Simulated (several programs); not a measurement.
**Many methods on one cell: RbSrCO3F (P-6m2)**

Measured values to be reproduced:
- volume: 16.65 Å³ an atom (293 K; Crystallography Open Database)

RbSrCO3F (from a published structure), relaxed with r2SCAN in the unnamed code, was computed with several methods. It is hexagonal, P-6m2 (No. 187); a = 5.291 Å, c = 4.794 Å in the conventional setting, 16.60 Å³ an atom. Rb has 6 O at 2.98 Å and 3 F at 3.05 Å; Sr has 2 F at 2.40 Å and 6 O at 2.66 Å; C has 3 O at 1.29 Å; O has 1 C at 1.29 Å and 2 Sr at 2.66 Å and 2 Rb at 2.98 Å; F has 2 Sr at 2.40 Å and 3 Rb at 3.05 Å. Computed at 0 K without zero-point motion; spin polarisation is off.

```yaml
crystal:
  lattice:
    - [5.29079, 0.00000, 0.00000]
    - [-2.64539, 4.58196, 0.00000]
    - [0.00000, 0.00000, 4.79418]
  atoms:
    - { symbol: Rb, position: [0.33333, 0.66667, 0.00000] }
    - { symbol: Sr, position: [0.66667, 0.33333, 0.50000] }
    - { symbol: C, position: [0.00000, 0.00000, 0.50000] }
    - { symbol: O, position: [0.14067, 0.28134, 0.50000] }
    - { symbol: O, position: [0.14067, 0.85933, 0.50000] }
    - { symbol: O, position: [0.71866, 0.85933, 0.50000] }
    - { symbol: F, position: [0.66667, 0.33333, 0.00000] }
```

Gaps and times are for a single point on this cell; volume and bulk modulus come from each method's own relaxation or energy curve at fixed shape, which is too stiff where a cell has free coordinates or axes. Times are rough, from shared hosts (Arm Neoverse V2). A double dagger marks a value from a curve with shape and coordinates held. A star marks a curve whose lowest point is an end point. PM6 (MOPAC), PM7 (MOPAC), GFN1-xTB (tblite), GFN2-xTB (tblite) treat a cluster of cells at its zone centre, which samples few k points: where these miss a band edge, the gap comes out too large for that reason alone. Gaps from k meshes are read at a limited set of points (mesh, symmetry points, PBE's band edges), so each method's own least gap may be somewhat smaller. xTB and the PM methods were fitted mostly to molecules, and can miss a solid's gap by electronvolts. Minimal bases can be far off for gaps. Times of the plane-wave rungs are withheld (a dash), since they come from other jobs, hosts and meshes; the meshes of hybrids and Hartree-Fock don't converge their gaps to the digits shown. G0W0 is at finite bands, cutoff and mesh. d marks a direct gap, i an indirect one (no mark: not told apart), a dash a value that wasn't computed or didn't pass its checks.

| method | kind | gap (eV) | own volume (Å³/atom) | bulk modulus (GPa) | atoms computed | processor time |
| --- | --- | --- | --- | --- | --- | --- |
| PM7 (MOPAC) | semi-empirical | 3.57 | 16.51‡ | 101‡ | cluster | – |
| PM6 (MOPAC) | semi-empirical | 10.28 | – | – | cluster | – |
| light PBE (260 eV, its own mesh) | light plane-wave | 4.12 i | – | – | 7 | 2.2 s |
| GFN1-xTB (tblite) | tight binding | 2.56 | – | – | cluster | – |
| GFN2-xTB (tblite) | tight binding | 2.16 | 15.04*‡ | – | cluster | – |
| PBE | semilocal | 4.25 d | 17.26 | 80‡ | 7 | – |
| PBE/SZV (CP2K) | small basis | 3.54 d | – | – | 7 | – |
| r2SCAN | semilocal | 4.77 d | 16.60 | 90‡ | 7 | – |
| PBE+SOC | semilocal | 4.25 d | – | – | 7 | – |
| PBE/DZVP (CP2K) | small basis | 4.26 d | 17.32‡ | 81‡ | 7 | – |
| PBE0 | hybrid | 6.72 d | – | – | 7 | – |
| G0W0@PBE (120 eV screening cutoff) | many-body | 6.51 | – | – | 7 | – |
| HSE06 | hybrid | 5.96 d | – | – | 7 | – |

Against HSE06 (5.96 eV) the nearest gap at the points sampled is that of G0W0@PBE (120 eV screening cutoff) (+0.55 eV) and the farthest that of PM6 (MOPAC) (+4.32 eV). HSE06 is only a yardstick of convenience: for gaps this wide it usually falls short of measured ones, so a larger value can be the better one.

Volumes against r2SCAN's: PBE +4.0 %.

Runs without a result: GLLB-SC (GPAW) (single point).

Comparison with experiment:
- Volume, measured 16.65 Å³ an atom: PBE +3.7 %, r2SCAN -0.3 %.
The calculations are for a static lattice; samples hold vibrations, temperature and, in optical gaps, excitons. A measured value is shown where most reports agree with it, and only for the quantities listed.

Only the rows marked +SOC include spin-orbit coupling.
